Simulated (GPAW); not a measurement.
Mg:

```
Mg
1.0
     3.20930    0.00000    0.00000
    -1.60465    2.77934    0.00000
     0.00000    0.00000    5.21030
Mg
2
Cartesian
  1.6047 0.9264 3.9077
  0.0000 1.8529 1.3026
```

```yaml
Program: GPAW 26.7.0
Task: relaxation of cell and atoms
Functional: PBE
Potentials_or_basis: GPAW PAW data sets (gpaw-data 1.2.1)
Cutoff: 800 eV
Basis: pw
k_mesh: 7 × 7 × 4
Occupations: fermi-dirac, width 0.05 eV
Spin: no spin polarisation
```

At the start: pressure -0.3 GPa; volume 23.24 Å³/atom.

How do energy, volume and symmetry change on relaxing?

Over 8 steps the energy falls by 6.6 meV/atom and the volume is 23.08 Å³/atom (-0.7 %); space group P6_3/mmc (No. 194, to 0.05 Å).

Step by step:
| step | energy change (eV) | largest force (eV/Å) | pressure (GPa) | volume (Å³) |
| --- | --- | --- | --- | --- |
| 1 | 0.0000 | 0.0000 | -0.32 | 46.47 |
| 2 | -0.0017 | 0.0000 | -0.29 | 46.43 |
| 3 | -0.0117 | 0.0000 | 0.24 | 45.81 |
| 4 | -0.0127 | 0.0000 | 0.36 | 45.71 |
| 5 | -0.0128 | 0.0000 | 0.29 | 45.78 |
| 6 | -0.0129 | 0.0000 | 0.19 | 45.90 |
| 7 | -0.0132 | 0.0000 | 0.02 | 46.12 |
| 8 | -0.0132 | 0.0000 | -0.01 | 46.16 |

Final structure:
```cif
data_structure
_symmetry_space_group_name_H-M 'P 1'
_symmetry_Int_Tables_number 1
_cell_length_a 3.1474
_cell_length_b 3.1474
_cell_length_c 5.3802
_cell_angle_alpha 90.000
_cell_angle_beta 90.000
_cell_angle_gamma 120.000
_cell_volume 46.16
loop_
_atom_site_label
_atom_site_type_symbol
_atom_site_fract_x
_atom_site_fract_y
_atom_site_fract_z
_atom_site_occupancy
Mg1 Mg 0.66667 0.33333 0.75000 1
Mg2 Mg 0.33333 0.66667 0.25000 1
```

Caveat: the real-space grid changes only in steps as the cell moves.

Cost: a run of the PBE cell relaxation behind this (2 atoms in its input) took 1.9 min of wall time on one thread of Arm Neoverse V2. The host was shared with other jobs.
